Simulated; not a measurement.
**Calculated ³⁵Cl NMR of the central transition for Sn2ClF3**

Cell: an entry of the Crystallography Open Database (COD) whose atoms were relaxed with PBE, the cell held.

```
CELL_PARAMETERS angstrom
7.88000 0.00000 0.00000
0.00000 7.88000 0.00000
0.00000 0.00000 7.88000
ATOMIC_POSITIONS crystal
Sn 0.60420 0.60393 0.60396
Sn 0.89580 0.39607 0.10396
Sn 0.10420 0.89607 0.39604
Sn 0.39580 0.10393 0.89604
Sn 0.92895 0.92906 0.92916
Sn 0.57105 0.07094 0.42916
Sn 0.42895 0.57094 0.07084
Sn 0.07105 0.42906 0.57084
Cl 0.25993 0.25990 0.26030
Cl 0.24007 0.74010 0.76030
Cl 0.75993 0.24010 0.73970
Cl 0.74007 0.75990 0.23970
F 0.12066 0.86918 0.12454
F 0.37934 0.13082 0.62454
F 0.62066 0.63082 0.87546
F 0.87934 0.36918 0.37546
F 0.86878 0.12457 0.12061
F 0.63122 0.87543 0.62061
F 0.36878 0.37543 0.87939
F 0.13122 0.62457 0.37939
F 0.12439 0.12077 0.86901
F 0.37561 0.87923 0.36901
F 0.62439 0.37923 0.13099
F 0.87561 0.62077 0.63099
```

Atom numbers follow the list; atoms alike are taken as one site, whose name carries the number of the first.

Method: Kohn–Sham DFT, PBE, plane waves and PAW, scalar-relativistic, 420 eV cutoff, Γ-centred 3×3×3 k-points, Fermi–Dirac smearing 0.02 eV.

³⁵Cl has I = 3/2 and Q = -81.12 mb (Pyykkö 2018); at 35.2 T its Larmor frequency is ν₀ = 147.0 MHz. Only the quadrupole interaction is simulated: positions count from each site's isotropic chemical shift, and J coupling is left out, as are shift anisotropy and dipolar coupling, which fast spinning averages.

Q: Give C_Q, η, the quadrupolar product P_Q = |C_Q|(1 + η²/3)^½, the second-order isotropic shift and the breadth of the pattern (fast magic-angle spinning) for each Cl site.

A: 

| site | first shell | C_Q (MHz) | η | P_Q (MHz) | δ_QIS (ppm) | breadth (kHz) |
| --- | --- | --- | --- | --- | --- | --- |
| Cl | 6 Sn at 3.16–3.30 Å | 4.67 | 0.01 | 4.67 | -25.2 | 7.96 |

δ_QIS = −(ν_Q²/30ν₀²)[I(I+1) − 3/4](1 + η²/3) × 10⁶ ppm with ν_Q = 3|C_Q|/[2I(2I−1)]; it falls as 1/B₀² in ppm, and the breadth as 1/B₀ in kHz.

Without spin–orbit coupling (the program notes it for Sn) the gradients can shift by some per cent, and by up to a factor of two, as the program warns.

Cost: the run behind this (24 atoms in its input) took 2.3 min on 4 threads of Arm Neoverse N1. The command was `dft run input.yaml --threads 4 --pin off --max-ram 8192MiB --backend cpu --events-out ev --progress --plain --runs-dir out`. The host was shared, and the program was a development build.
